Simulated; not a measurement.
**SnP: one crystal by all-electron and frozen-core methods**

Aim: solve SnP at one geometry with LAPW, all electrons, frozen-core PAW and all-electron PAW on datasets made for the crystal, and see where they agree.

Method: DFT PBEsol, scalar-relativistic.

## 1. The starting structure

Symmetry: Fm-3m, No. 225, cubic system. The conventional cell has a = 5.559 Å, b = 5.559 Å, c = 5.559 Å, α = 90.00°, β = 90.00°, γ = 90.00°. Around Sn (site symmetry m-3m) lie 6 P at 2.78 Å. P (site symmetry m-3m) has 6 Sn at 2.78 Å as nearest neighbours.

As a file:

```cif
data_structure
_symmetry_space_group_name_H-M 'P 1'
_symmetry_Int_Tables_number 1
_cell_length_a 3.9306
_cell_length_b 3.9306
_cell_length_c 3.9306
_cell_angle_alpha 60.000
_cell_angle_beta 60.000
_cell_angle_gamma 60.000
_cell_volume 42.94
loop_
_atom_site_label
_atom_site_type_symbol
_atom_site_fract_x
_atom_site_fract_y
_atom_site_fract_z
_atom_site_occupancy
Sn1 Sn 0.50000 0.50000 0.50000 1
P1 P 0.00000 0.00000 0.00000 1
```

Structure from a Materials Project entry, not relaxed further.

Atoms are numbered in the order of the input: Sn1, P2.

## 2. LAPW, all electrons

The input, input.yaml:

```yaml
crystal:
  lattice:
    - [0.0, 2.7793363473, 2.7793363473]
    - [2.7793363473, 0.0, 2.7793363473]
    - [2.7793363473, 2.7793363473, 0.0]
  atoms:
    - { symbol: Sn, position: [0.5, 0.5, 0.5] }
    - { symbol: P, position: [0.0, 0.0, 0.0] }
kpoints:
  mp_grid: { grid: [10, 10, 10] }
  band_path:
    path:
      - [0.0, 0.0, 0.0]
      - [0.5, 0.0, 0.5]
      - [0.625, 0.25, 0.625]
      - [0.375, 0.375, 0.75]
      - [0.0, 0.0, 0.0]
      - [0.5, 0.5, 0.5]
      - [0.5, 0.25, 0.75]
      - [0.5, 0.0, 0.5]
    npoints: 14
scf:
  occupations: { method: fermi_dirac, width: 0.05 }
hamiltonian:
  xc: pbesol
  pseudopotentials: { kind: all_electron, lapw: { basis_error: 0.0005 } }
output:
  forces: true
  stress: true
  eigenvalues: true
  populations: true
  dos: { projected: true, de: 0.2, e_range: [-14, 8] }
```

Launch:

```console
> dft run input.yaml --threads 1 --pin off --max-ram 2048MiB --backend cpu --events-out ev --progress --plain --runs-dir out
```

The log of the run:

```text
Sn: projections on atomic orbitals take those of the free atom 1s2 2s2 2p6 3s2 3p6 3d10 4s2 4p6 4d10 5s2 5p2, of charge +0.00 (hamiltonian.pseudopotentials.projection_atoms)
P: projections on atomic orbitals take those of the free atom 1s2 2s2 2p6 3s2 3p3, of charge +0.00 (hamiltonian.pseudopotentials.projection_atoms)
LAPW: plane waves up to 7.403 Å⁻¹, error target 5.0e-4 eV per atom; small_component_spin mean_spin; P in spheres of 1.212 Å, 13 of its electrons in bands, Dirac shells []; Sn in spheres of 1.567 Å, 22 of its electrons in bands, Dirac shells []
Engine: dft
Pseudopotentials: kind: all_electron
Pseudopotential: Sn, LAPW, valence charge 22, Koelling and Harmon's equation, gaussian nucleus
Pseudopotential: P, LAPW, valence charge 13, Koelling and Harmon's equation, gaussian nucleus
Functional definition: PBEsol
  exchange = pbesol_x
  correlation = pbesol_c
Crystal: 2 atoms, lattice volume = 42.939 Å³
Basis set: ecut = 208.79074763909085 eV, 283 PW (Γ), exchange–correlation at level 2
Bands: 22, of which v1, the nominal top of the filled ones, is band 18 counted from 1 (17 counted from 0)
Symmetry: 48 space group operations
Space group: Fm-3m (ITA 225), of the structure as read, at distance tolerance 3.5e-5 Å
k-points: 47 of 1000
Non-local potential: Sn, projectors of the file, none
Non-local potential: P, projectors of the file, none
Initial density: superposition of atomic densities (chi_scale 0.1, normalization cell, long waves kept (reshape's long-wave potential 0.00 eV rms))
Initial wavefunctions: plane waves of lowest kinetic energy (no species holds an atomic orbital)
Functional: x = pbesol(κ = 0.804, μ = 0.12345679012345678), c = pbesol(β = 0.046)
iter 1 solved again at ethr=1.46e-3 eV; its pass at ethr=1.00e-1 eV (dr2=5.10e-1 eV) is discarded
SCF iter   1: F=—  HF=-177308.691474 eV  |F-HF|=—  |Δ(HF+E_count)|=         —  Δρ=2.55e-2  dr2=5.10e-1  ethr=1.46e-3  ⟨swp⟩=2.0  Hψ=6814  notcnv=0
preconditioner: auto → Kerker (q_TF=auto, 2.637 Å⁻¹)  [metal: Δε(μ)=0.102 eV  Ē_g=17.888 eV  σ=0.050 eV  W_gap=0.44  n_scr=14 (ndim 8)  ℏωp=24.7 eV  f_vac=0.000  D(μ)=0.46/eV (n_scr^D=0)]
SCF iter   2: F=—  HF=-177308.529198 eV  |F-HF|=—  |Δ(HF+E_count)|=   1.62e-1  Δρ=1.38e-2  dr2=1.41e-1  ethr=1.46e-3  ⟨swp⟩=2.0  Hψ=3221  notcnv=0
preconditioner: auto → none  [insulator: Δε(μ)=0.142 eV  Ē_g=18.257 eV  σ=0.050 eV  W_gap=0.54  n_scr=14 (ndim 8)  ℏωp=24.7 eV  f_vac=0.000  D(μ)=0.67/eV (n_scr^D=0)  ε∞_Penn≈2.8]
iter 3 solved again at ethr=7.76e-6 eV; its pass at ethr=4.02e-4 eV (dr2=2.72e-3 eV) is discarded
SCF iter   3: F=—  HF=-177308.498646 eV  |F-HF|=—  |Δ(HF+E_count)|=   3.06e-2  Δρ=3.25e-3  dr2=2.71e-3  ethr=7.76e-6  ⟨swp⟩=2.0  Hψ=5309  notcnv=0
SCF iter   4: F=—  HF=-177308.499729 eV  |F-HF|=—  |Δ(HF+E_count)|=         —  Δρ=9.89e-4  dr2=3.58e-4  ethr=7.74e-6  ⟨swp⟩=2.0  Hψ=3003  notcnv=0
the basis was enlarged: its passes take 53.3 KiB over the memory plan, 1 of 1 planned eigensolver slots
SCF iter   5: F=—  HF=-177308.498848 eV  |F-HF|=—  |Δ(HF+E_count)|=   8.81e-4  Δρ=2.86e-4  dr2=4.58e-5  ethr=1.02e-6  ⟨swp⟩=2.0  Hψ=3003  notcnv=0
SCF iter   6: F=—  HF=-177308.498841 eV  |F-HF|=—  |Δ(HF+E_count)|=   7.15e-6  Δρ=3.04e-5  dr2=5.14e-7  ethr=1.31e-7  ⟨swp⟩=2.0  Hψ=3003  notcnv=0
SCF iter   7: F=-177308.498841 eV  HF=-177308.498841 eV  |F-HF|=1.86e-9  |Δ(HF+E_count)|=   1.69e-8  Δρ=2.44e-6  dr2=1.79e-9  ethr=1.47e-9  ⟨swp⟩=2.3  Hψ=3017  notcnv=0
SCF 1 converged in 7 iterations: F = -177308.498841 eV  dr2 = 1.79e-9
NSCF: frozen V_eff on 99 k-points
SCF converged after 7 iterations
Free energy (F): -177308.498841 eV
Harris-Foulkes:  -177308.498841 eV  (|F-HF|=1.86e-9)
Internal energy: -177308.492502 eV  (E = F + TS)
E sigma→0 (E₀):  -177308.495671 eV
Entropy (-TS):   -0.006339 eV (-3.170 meV/atom)
Fermi energy:    12.626006 eV
--- Per-component energies (eV) ---
  E_band       = -1644.487557
  E_kinetic    = 186014.071373
  E_xc         = -5037.796971
  E_electrostatic = -358284.766904  (all electrons and nuclei)
  E_smearing   = -0.006339  (= −TS)
  E_closure    = 0.000000  (closes the sum)
  E_atoms      = -177298.401755  (free atoms, spherical and without spin; not in F)
  Σ components = -177308.498841   (vs F -177308.498841, Δ=0.00e0)
  Basis errors (estimates in eV, not in F): energy 1.8e-4 per atom: plane waves 1.6e-4 (8.8e-5 summed), levels above the bands 6.2e-53, relativity 3.1e-9, radial functions 1.8e-5, core shells 1.1e-9; eigenvalues (radial functions only) 9.2e-7; not estimated: angular momenta, meshes, grids; target (lapw.basis_error) 5.0e-4; muffin-tin radii P 1.212 Å, Sn 1.567 Å
--- Forces (eV/Å), atoms counted from 1 ---
  atom   1  Sn     0.00000000    -0.00000000    -0.00000000
  atom   2  P     -0.00000000     0.00000000     0.00000000
  max |Σ_I F_I| component: 1.64e-31 eV/Å
--- Stress (GPa, compression-positive) ---
       -1.798344       0.000000       0.000000
        0.000000      -1.798344      -0.000000
        0.000000      -0.000000      -1.798344
  P = ⅓ Tr σ = -1.7983 GPa (-17.983 kbar)
--- Band table (eV; the first three rows and the last of 47) ---
  k-point 0: bands = ["-155.5391", "-116.8207", "-106.2859", "-106.2859", "-106.2859", "-72.6569", "-72.6569", "-72.6569", "-9.0006", "-9.0006", "-8.9917", "-8.9917", "-8.9917", "-0.6849", "10.6932", "11.2166", "11.2166", "11.2166", "18.1926", "18.1926", "18.1926", "18.4473"]
  k-point 1: bands = ["-155.5391", "-116.8207", "-106.2859", "-106.2859", "-106.2859", "-72.6570", "-72.6569", "-72.6569", "-9.0017", "-9.0017", "-8.9912", "-8.9891", "-8.9891", "-0.5534", "9.3256", "11.2271", "11.2271", "12.3324", "17.3158", "17.4269", "17.4269", "18.5625"]
  k-point 2: bands = ["-155.5391", "-116.8207", "-106.2859", "-106.2859", "-106.2859", "-72.6570", "-72.6570", "-72.6570", "-9.0058", "-9.0058", "-8.9901", "-8.9812", "-8.9812", "-0.1633", "7.6424", "11.2751", "11.2751", "13.2090", "16.1050", "16.1050", "16.4065", "18.9049"]
  k-point 46: bands = ["-155.5391", "-116.8207", "-106.2859", "-106.2859", "-106.2859", "-72.6571", "-72.6571", "-72.6570", "-9.0428", "-8.9944", "-8.9888", "-8.9689", "-8.9462", "2.6923", "5.4946", "7.0433", "7.8006", "12.5551", "15.7144", "17.1700", "19.0449", "21.1663"]
--- Löwdin populations: 2 sites ---
  site symbol       q [e]
     0     Sn     49.6648
     1      P     15.2678
  spilling = 0.001037 (of n_electrons = 65.000000)
```

Run time: 13 s. Hardware: 1 thread of AMD EPYC 7R43 (Zen 3), shared host; peak memory 0.36 GiB.

Result: pressure -1.80 GPa; no gap.

At the corners of the path (eV, zero at the Fermi level):

| point | band 15 | band 16 | band 17 | band 18 | band 19 | band 20 | band 21 |
| --- | --- | --- | --- | --- | --- | --- | --- |
| Γ | -1.93 | -1.41 | -1.41 | -1.41 | 5.57 | 5.57 | 5.57 |
| X | -6.26 | -5.41 | -3.62 | -3.62 | 2.31 | 7.62 | 7.62 |
| U | -7.41 | -5.72 | -2.99 | -1.92 | 4.08 | 4.86 | 6.49 |
| K | -7.41 | -5.72 | -2.99 | -1.92 | 4.08 | 4.86 | 6.49 |
| Γ | -1.93 | -1.41 | -1.41 | -1.41 | 5.57 | 5.57 | 5.57 |
| L | -8.80 | -0.98 | -0.98 | 0.90 | 1.20 | 1.20 | 2.60 |
| W | -7.25 | -5.23 | -5.23 | 0.67 | 2.28 | 5.48 | 5.48 |
| X | -6.26 | -5.41 | -3.62 | -3.62 | 2.31 | 7.62 | 7.62 |

States per cell in windows of 1 eV (zero at the Fermi level; grid of 0.20 eV, so sharp peaks spill over the borders):

| from | to | total | P 3p | Sn 5p | Sn 5s | P 3s |
| --- | --- | --- | --- | --- | --- | --- |
| -10 | -9 | 0.09 | 0.00 | 0.01 | 0.00 | 0.07 |
| -9 | -8 | 0.19 | 0.08 | 0.01 | 0.10 | 0.01 |
| -8 | -7 | 0.89 | 0.29 | 0.04 | 0.47 | 0.08 |
| -7 | -6 | 0.57 | 0.18 | 0.05 | 0.23 | 0.11 |
| -6 | -5 | 0.50 | 0.20 | 0.13 | 0.10 | 0.06 |
| -5 | -4 | 0.72 | 0.35 | 0.25 | 0.07 | 0.04 |
| -4 | -3 | 1.12 | 0.63 | 0.39 | 0.05 | 0.04 |
| -3 | -2 | 1.18 | 0.72 | 0.35 | 0.06 | 0.03 |
| -2 | -1 | 1.22 | 0.82 | 0.26 | 0.08 | 0.04 |
| -1 | 0 | 0.62 | 0.29 | 0.17 | 0.12 | 0.03 |
| 0 | 1 | 0.88 | 0.34 | 0.27 | 0.18 | 0.05 |
| 1 | 2 | 0.40 | 0.07 | 0.24 | 0.02 | 0.04 |
| 2 | 3 | 1.23 | 0.20 | 0.72 | 0.03 | 0.12 |
| 3 | 4 | 1.34 | 0.29 | 0.49 | 0.06 | 0.06 |
| 4 | 5 | 1.45 | 0.37 | 0.52 | 0.06 | 0.03 |

## 3. Frozen-core PAW

input.yaml, as its differences from that of step 2:

```diff
@@ -25,3 +25,3 @@
   xc: pbesol
-  pseudopotentials: { kind: all_electron, lapw: { basis_error: 0.0005 } }
+  pseudopotentials: { kind: paw }
 output:
@@ -30,3 +30,9 @@
   eigenvalues: true
+  efg: { contact_densities: true }
   populations: true
+  bader: true
   dos: { projected: true, de: 0.2, e_range: [-14, 8] }
+  write_density: true
+  write_potential: true
+  elf: true
+  volumetric_format: npy
```

Launch:

```console
> dft run input.yaml --threads 1 --pin off --max-ram 2048MiB --backend cpu --events-out ev --progress --plain --runs-dir out
```

The log of the run (excerpt; [...] marks lines left out):

```text
Sn: output.efg is read without spin–orbit coupling, which moves field gradients at and beside such atoms by some per cent and up to a factor of two; PAW files take it under magnetization.noncollinear and magnetization.spin_orbit
[...]
Pseudopotentials: kind: paw
Pseudopotential: Sn, paw, valence charge 14, recommended cutoff 420 eV (normal)
Pseudopotential: P, paw, valence charge 5, recommended cutoff 420 eV (normal)
[... 1 set-up line as earlier in the session ...]
[...]
Crystal: 2 atoms, lattice volume = 42.939 Å³
Basis set: ecut = 420 eV, 869 PW (Γ), exchange–correlation on 54×54×54 points (8 copies of the dense FFT grid, shifted against one another)
Bands: 14, of which v1, the nominal top of the filled ones, is band 10 counted from 1 (9 counted from 0)
[... 2 set-up lines as earlier in the session ...]
k-points: 47 of 1000
[...]
  P = ⅓ Tr σ = -1.8003 GPa (-18.003 kbar)
--- PAW observables at the nuclei: V_zz in 10²¹ V/m², potentials from the cell's mean, atoms counted from 1 ---
  atom   1  Sn V_zz =    -0.000000   η = 0.0000   by run symmetry: forbidden
            electrostatic potential = -8173.153746 V   contact ρ = 1234614.813768 e/Å³
  atom   2  P  V_zz =    +0.000000   η = 0.0000   by run symmetry: forbidden
            electrostatic potential = -1497.668434 V   contact ρ = 15968.196901 e/Å³
--- Band table (eV; the first three rows and the last of 47) ---
  k-point 0: bands = ["-11.3219", "-11.3219", "-11.3132", "-11.3132", "-11.3132", "-3.0070", "8.3715", "8.8943", "8.8943", "8.8943", "15.8697", "15.8697", "15.8697", "16.1237"]
[...]
--- Löwdin populations: 2 sites ---
  site symbol       q [e]
     0     Sn     13.6366
     1      P      5.2855
  spilling = 0.004102 (of n_electrons = 19.000000)
--- Bader charges: 2 sites ---
  site symbol  charge [e]  shift [e]
     0     Sn      0.8319     0.0001
     1      P     -0.8319     0.0001
  estimated error of the sums over rays = 3.1e-4 e
```

Run time: 15 s. Hardware: 1 thread of AMD EPYC 7R43 (Zen 3), shared host; peak memory 0.45 GiB.

In short: pressure -1.80 GPa; no gap.

| atom | Bader charge (e) | basin volume (Å³) |
| --- | --- | --- |
| Sn1 | +0.83 | 20.08 |
| P2 | -0.83 | 22.86 |

The fields are shown in the conventional cell of this run's space group, carried over from its grid by interpolation.

Density in a lattice plane of the grid's cell (edges 5.56 and 5.56 Å, at 0.000 of the third edge), which holds Sn and P.

Ten even steps from '0' (0.03 e/Å³) to '9' (16.61 e/Å³):
```
000000000125652100000000
000000000012221000000000
000000000000000000000000
000000000000000000000000
000000000000000000000000
000000000000000000000000
000000000000000000000000
221000000000000000000012
652100000000000000000125
973100000000000000000137
652100000000000000000125
221000000000000000000012
000000000000000000000000
000000000000000000000000
000000000000000000000000
000000000000000000000000
000000000000000000000000
000000000012221000000000
000000000125652100000000
000000000137973100000000
```
Columns run along the first of these edges and rows up along the second, over one cell in 24 and 20 even steps from the bottom left corner. Atoms in the plane (fractional): Sn at (0.00, 0.50), Sn at (0.50, 0.00), P at (0.00, 0.00), P at (0.50, 0.50).

ELF in the same plane.

Values, 12 rows by 12 columns:
```
0.31 0.68 0.77 0.46 0.30 0.19 0.06 0.19 0.30 0.46 0.77 0.67
0.84 0.77 0.53 0.24 0.27 0.30 0.30 0.30 0.27 0.24 0.53 0.77
0.54 0.46 0.24 0.11 0.24 0.46 0.54 0.46 0.24 0.11 0.24 0.46
0.30 0.30 0.27 0.24 0.53 0.77 0.84 0.77 0.53 0.24 0.27 0.30
0.06 0.19 0.30 0.46 0.77 0.68 0.31 0.67 0.77 0.46 0.30 0.19
0.00 0.06 0.30 0.54 0.84 0.31 0.02 0.31 0.84 0.54 0.30 0.06
0.06 0.19 0.30 0.46 0.77 0.67 0.31 0.68 0.77 0.46 0.30 0.19
0.30 0.30 0.27 0.24 0.53 0.77 0.84 0.77 0.53 0.24 0.27 0.30
0.54 0.46 0.24 0.11 0.24 0.46 0.54 0.46 0.24 0.11 0.24 0.46
0.84 0.77 0.53 0.24 0.27 0.30 0.30 0.30 0.27 0.24 0.53 0.77
0.31 0.67 0.77 0.46 0.30 0.19 0.06 0.19 0.30 0.46 0.77 0.68
0.02 0.31 0.84 0.54 0.30 0.06 0.00 0.06 0.30 0.54 0.84 0.31
```
Columns run along the first of these edges and rows up along the second, over one cell in 12 and 12 even steps from the bottom left corner. Atoms in the plane (fractional): Sn at (0.00, 0.50), Sn at (0.50, 0.00), P at (0.00, 0.00), P at (0.50, 0.50).

Both are smooth fields of the valence electrons: close to the nuclei they are not physical.

The highest ELF values outside the cores: 0.85 in the shell around P, 0.8 Å from P.

## 4. All-electron PAW on datasets made for the crystal

input.yaml, as its differences from that of step 3:

```diff
@@ -20,3 +20,3 @@
       - [0.5, 0.0, 0.5]
-    npoints: 14
+    npoints: 8
 scf:
@@ -25,3 +25,3 @@
   xc: pbesol
-  pseudopotentials: { kind: paw }
+  pseudopotentials: { kind: all_electron, datasets: crystal }
 output:
@@ -31,8 +31 @@
   efg: { contact_densities: true }
-  populations: true
-  bader: true
-  dos: { projected: true, de: 0.2, e_range: [-14, 8] }
-  write_density: true
-  write_potential: true
-  elf: true
-  volumetric_format: npy
```

Launch:

```console
> dft run input.yaml --threads 1 --pin off --max-ram 2048MiB --backend cpu --events-out ev --progress --plain --runs-dir out
```

The log of the run (excerpt; [...] marks lines left out):

```text
[...]
Sn: output.efg is read without spin–orbit coupling, which moves field gradients at and beside such atoms by some per cent and up to a factor of two; PAW files take it under magnetization.noncollinear and magnetization.spin_orbit
[...]
[... 1 set-up line as earlier in the session ...]
Pseudopotential: Sn, paw, valence charge 14, recommended cutoff 260 eV (normal), Koelling and Harmon's equation, gaussian nucleus
Pseudopotential: P, paw, valence charge 5, recommended cutoff 260 eV (normal), Koelling and Harmon's equation, gaussian nucleus
[... 1 set-up line as earlier in the session ...]
[...]
Crystal: 2 atoms, lattice volume = 42.939 Å³
Basis set: ecut = 260 eV, 411 PW (Γ), exchange–correlation on 48×48×48 points (8 copies of the dense FFT grid, shifted against one another)
Bands: 14, of which v1, the nominal top of the filled ones, is band 10 counted from 1 (9 counted from 0)
[... 1 set-up line as earlier in the session ...]
[...]
--- Forces (eV/Å), atoms counted from 1 ---
  atom   1  Sn     0.00000000     0.00000000     0.00000000
  atom   2  P     -0.00000000     0.00000000     0.00000000
[...]
--- Stress (GPa, compression-positive) ---
       -1.797144      -0.000000      -0.000000
       -0.000000      -1.797144       0.000000
       -0.000000       0.000000      -1.797144
  P = ⅓ Tr σ = -1.7971 GPa (-17.971 kbar)
--- PAW observables at the nuclei: V_zz in 10²¹ V/m², potentials from the cell's mean, atoms counted from 1 ---
  atom   1  Sn V_zz =    -0.000000   η = 0.0000   by run symmetry: forbidden
            electrostatic potential = -8171.182335 V   contact ρ = 1234514.590441 e/Å³
  atom   2  P  V_zz =    +0.000000   η = 0.0000   by run symmetry: forbidden
            electrostatic potential = -1496.252109 V   contact ρ = 15981.034879 e/Å³
--- Band table (eV; the first three rows and the last of 47) ---
  k-point 0: bands = ["-9.0006", "-9.0006", "-8.9916", "-8.9916", "-8.9916", "-0.6849", "10.6933", "11.2166", "11.2166", "11.2166", "18.1926", "18.1926"]
[...]
```

Wall time 7.9 s (1 thread of AMD EPYC 7R43 (Zen 3), shared host); peak memory 0.43 GiB.

This run gives: pressure -1.80 GPa; no gap.

| atom | contact density (e/Å³) |
| --- | --- |
| Sn1 | 1234515 |
| P2 | 15981.03 |

## 5. The methods compared

| method | pressure (GPa) | SCF cycles, all passes |
| --- | --- | --- |
| LAPW | -1.80 | 7 |
| PAW | -1.80 | 7 |
| crystal datasets | -1.80 | 9 |

## 6. What came out

```
           quantity                                              value
           pressure  LAPW -1.80, PAW -1.80, crystal datasets -1.80 GPa
         gap (LAPW)                                               none
Bader charges (PAW)                              Sn1 +0.83, P2 -0.83 e
  highest ELF (PAW)                                0.85, 0.79 Å from P
```

The pressure of -1.8 GPa pushes the cell to shrink, with the atoms held in place. With 35 electrons in the bands of a cell, and no spin, a band must be partly filled: it is a metal at this level. Within 0.3 eV of the Fermi level the largest projected share is P 3p (45 %). The projection holds only the free atom's occupied shells (Sn 5s, Sn 5p, P 3s, P 3p in this range). PAW lies less than 0.01 GPa from LAPW in pressure.
